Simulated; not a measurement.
GaP: single point with PBE

Crystal: GaP.

```
Ga P
1.0
     3.84172    0.00000    0.00000
    -1.92086    3.32703    0.00000
     0.00000    0.00000    6.33293
Ga P
2 2
Cartesian
  0.0000 2.2180 0.0003
  1.9209 1.1090 3.1668
  0.0000 2.2180 2.3682
  1.9209 1.1090 5.5346
```

Measurements of this composition are mostly on another form, of space group No. 216.

| Property | Result |
| --- | --- |
| Program | unnamed code |
| Task | single point |
| Functional | PBE |
| Potentials or basis | built-in PAW |
| Cutoff | 420 eV (not typed: the program's choice for these potentials) |
| k mesh | 8 × 8 × 4 |
| Occupations | gaussian, width 0.029 eV |
| Spin | no spin polarisation |

| Quantity | Value |
| --- | --- |
| Pressure | 2.5 GPa |
| Largest force | 0.003 eV/Å |
| Band gap on the k mesh | 1.37 eV, direct |

Forces in eV/Å, atoms in the order of the input:
```
Ga   0.000  0.000  0.003
Ga   0.000  0.000  0.003
P    0.000  0.000 -0.003
P    0.000  0.000 -0.003
```

Levels at points of the mesh, in eV from the valence-band top:
| k point | band 14 | band 15 | band 16 | band 17 | band 18 | band 19 | band 20 | band 21 | band 22 |
| --- | --- | --- | --- | --- | --- | --- | --- | --- | --- |
| (0.00, 0.00, 0.00) | -1.24 | -1.24 | -0.18 | 0.00 | 0.00 | 1.37 | 1.84 | 3.65 | 3.65 |
| (0.00, 0.00, -0.50) | -4.02 | -0.70 | -0.70 | -0.70 | -0.70 | 2.14 | 2.14 | 4.41 | 4.41 |
| (0.00, -0.50, 0.00) | -5.68 | -4.20 | -2.75 | -2.47 | -1.21 | 1.53 | 2.87 | 3.80 | 4.63 |
| (0.00, -0.50, -0.50) | -6.71 | -2.18 | -2.18 | -2.11 | -2.11 | 1.69 | 1.69 | 3.04 | 3.04 |

Wall time 2.8 s on 2 threads of Intel(R) Xeon(R) Processor @ 2.70GHz, on a shared host, peak memory 0.36 GiB.

A k mesh can miss the band edges. A hybrid or GW would open this gap; PBE tends to underestimate it.
